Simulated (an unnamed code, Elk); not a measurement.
**Core levels of WSe₂**

```
W Se
1.0
     3.29000    0.00000    0.00000
    -1.64500    2.84922    0.00000
     0.00000    0.00000   12.97000
W Se
2 4
Direct
  0.33333 0.66667 0.25000
  0.66667 0.33333 0.75000
  0.33333 0.66667 0.62100
  0.66667 0.33333 0.12100
  0.33333 0.66667 0.87900
  0.66667 0.33333 0.37900
```

Atoms are numbered in the order listed.

The cell is COD entry 9009146, as deposited and not checked against the literature; nothing was relaxed.

Computed with Elk 11.2.3 with local patches, DFT, PBE, all-electron APW+lo, Dirac cores, scalar-relativistic bands.

Numerical set-up: a Γ-centred 10×10×3 k mesh, Fermi–Dirac smearing of 0.0272 eV, R·Kmax = 7.5 on the mean sphere radius, lmax = 10, no spin polarisation; the unnamed code's LAPW agrees with Elk's plain run of this crystal within 0.15 eV in the gap (where the two part, Elk's levels and gaps are left out).

Levels are Kohn–Sham eigenvalues in eV below the valence-band top. Cores are solved by the Dirac equation on point nuclei, without Breit or QED terms; the bands are scalar-relativistic. These are initial-state values: measured binding energies are usually larger (except deep s levels of the heaviest atoms), while splittings and shifts carry over better.

W1 (sphere radius 2.37 bohr, 71.50 e inside): 1s 69396.5, 2s 11965.9, 2p1/2 11441.2, 2p3/2 10088.3, 3s 2752.3, 3p1/2 2518.9, 3p3/2 2226.3, 3d3/2 1833.99, 3d5/2 1770.38, 4s 564.17, 4p1/2 467.42, 4p3/2 399.62, 4d3/2 240.87, 4d5/2 228.38
Se3 (sphere radius 2.03 bohr, 31.38 e inside): 1s 12495.7, 2s 1601.12, 2p1/2 1435.77, 2p3/2 1394.01, 3s 208.11, 3p1/2 151.58, 3p3/2 145.71

Task: What are the spin–orbit splittings of the core shells of W1?

Result: 2p 1352.9 eV, 3p 292.6 eV, 3d 63.6 eV, 4p 67.8 eV, 4d 12.5 eV.

Shifts from these values (positive: deeper below the valence-band top) under changes of the run:

```json
{"change": "volume scaled by 0.94", "W1 1s (eV)": "-0.11", "W1 4d5/2 (eV)": "-0.08", "Se3 1s (eV)": "+0.08", "Se3 3p3/2 (eV)": "+0.11"}
{"change": "volume scaled by 0.98", "W1 1s (eV)": "-0.04", "W1 4d5/2 (eV)": "-0.03", "Se3 1s (eV)": "+0.02", "Se3 3p3/2 (eV)": "+0.03"}
{"change": "volume scaled by 1.01", "W1 1s (eV)": "+0.02", "W1 4d5/2 (eV)": "+0.01", "Se3 1s (eV)": "-0.01", "Se3 3p3/2 (eV)": "-0.02"}
{"change": "volume scaled by 1.04", "W1 1s (eV)": "+0.07", "W1 4d5/2 (eV)": "+0.05", "Se3 1s (eV)": "-0.05", "Se3 3p3/2 (eV)": "-0.07"}
{"change": "volume scaled by 0.96", "W1 1s (eV)": "-0.07", "W1 4d5/2 (eV)": "-0.05", "Se3 1s (eV)": "+0.05", "Se3 3p3/2 (eV)": "+0.07"}
{"change": "volume scaled by 0.99", "W1 1s (eV)": "-0.02", "W1 4d5/2 (eV)": "-0.01", "Se3 1s (eV)": "+0.01", "Se3 3p3/2 (eV)": "+0.02"}
{"change": "volume scaled by 1.02", "W1 1s (eV)": "+0.03", "W1 4d5/2 (eV)": "+0.03", "Se3 1s (eV)": "-0.02", "Se3 3p3/2 (eV)": "-0.03"}
{"change": "volume scaled by 1.06", "W1 1s (eV)": "+0.10", "W1 4d5/2 (eV)": "+0.08", "Se3 1s (eV)": "-0.07", "Se3 3p3/2 (eV)": "-0.09"}
```

Wall time of the runs with 6 atoms in the input: unnamed code, 90 s. They ran on 2 threads of various Arm Neoverse and Intel Xeon processors. The hosts were shared, and the unnamed code was a development build.
